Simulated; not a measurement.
SF6 on a (110) slab of Nb (Im-3m (No. 229)), 3 planes, outer planes Nb (top) and Nb (bottom), 1 a cell of 30.2 Å², relaxed and still whole (its atoms last):

```yaml
crystal:
  lattice:
    - [5.65815, 0.00000, 0.00000]
    - [-1.88605, 5.33456, 0.00000]
    - [0.00000, 0.00000, 25.77986]
  atoms:
    - { symbol: Nb, position: [0.25000, 0.25000, 0.31032] }
    - { symbol: Nb, position: [0.25000, 0.75000, 0.31032] }
    - { symbol: Nb, position: [0.75000, 0.25000, 0.31032] }
    - { symbol: Nb, position: [0.75000, 0.75000, 0.31032] }
    - { symbol: Nb, position: [0.50000, 0.50000, 0.39924] }
    - { symbol: Nb, position: [0.50000, 0.00000, 0.39908] }
    - { symbol: Nb, position: [0.00000, 0.50000, 0.39927] }
    - { symbol: Nb, position: [0.00000, 0.00000, 0.39924] }
    - { symbol: Nb, position: [0.74914, 0.75086, 0.48802] }
    - { symbol: Nb, position: [0.74964, 0.24964, 0.48791] }
    - { symbol: Nb, position: [0.25036, 0.75036, 0.48791] }
    - { symbol: Nb, position: [0.25086, 0.24914, 0.48802] }
    - { symbol: S, position: [0.00000, 0.50000, 0.66250] }
    - { symbol: F, position: [0.24627, 0.74505, 0.66200] }
    - { symbol: F, position: [0.75373, 0.25495, 0.66200] }
    - { symbol: F, position: [0.17286, 0.32541, 0.66202] }
    - { symbol: F, position: [0.82714, 0.67459, 0.66202] }
    - { symbol: F, position: [0.00000, 0.50000, 0.59885] }
    - { symbol: F, position: [0.00000, 0.50000, 0.72433] }
```

Theory: DFT PBE+D3(BJ), scalar-relativistic, plane waves, PAW. Plane waves to 420 eV, a k mesh through Γ of 4×4×1 on the computed 19-atom cell and Gaussian smearing (0.10 eV); no spin polarisation. A dipole correction removes the field between periodic images along c.

It binds with 0.29 eV a molecule against the clean slab and the free molecule (no zero-point or thermal terms); its shortest contact is F–Nb 3.29 Å. Take first-order desorption with no barrier to adsorption, no reaction on the face and an assumed prefactor of 10^13 s⁻¹.

(1) How long does a molecule stay at 573 K?

(2) Where does its peak lie in a desorption experiment heated at 5 K/s?

(3) Another start (flat) ends as F + F + F + SF3 with E_ads = -7.31 eV (negative is bound). What does this add?

Spin polarisation was left out, and a magnetic state may lie lower.

Results:

(1) τ = ν⁻¹·exp(E/k_BT) with k_BT = 0.0494 eV: E/k_BT = 5.9, so τ ≈ 4×10^-11 s. At about one hit a site a second (10⁻⁶ mbar) the coverage is near τ × 1 s⁻¹, so a layer needs more than atmospheric pressure.

(2) The peak obeys E/(k_B·T_p²) = (ν/β)·exp(−E/k_BT_p). Solving gives T_p ≈ 113 K (E/k_BT_p = 29.7). An error of 0.1 eV in E moves it by about 39 K, and larger molecules have larger prefactors, which lowers it.

(3) The reacted state lies 7.03 eV below the whole molecule, and a relaxation reached it with no barrier from that start. The whole molecule may then be a precursor, and τ and T_p above hold only if it doesn't react first.

Wall-clock times, where recorded: PBE+D3(BJ) cell relaxation, 1.7 s; PBE+D3(BJ) single point (3 runs, 7 to 19 atoms), 4.3 to 23 s each; PBE+D3(BJ) relaxation (5 runs, 7 to 19 atoms), 11 s to 40 min each. They ran on 4 threads of Arm Neoverse V2 or Intel Xeon 6975P-C (Granite Rapids). Launch command of the longest: `dft run input.yaml --threads 4 --pin off --max-ram 12288MiB --backend cpu --events-out ev --progress --plain --runs-dir out`. This isn't a like-for-like benchmark. The hosts were shared with other jobs. The program was a development build.
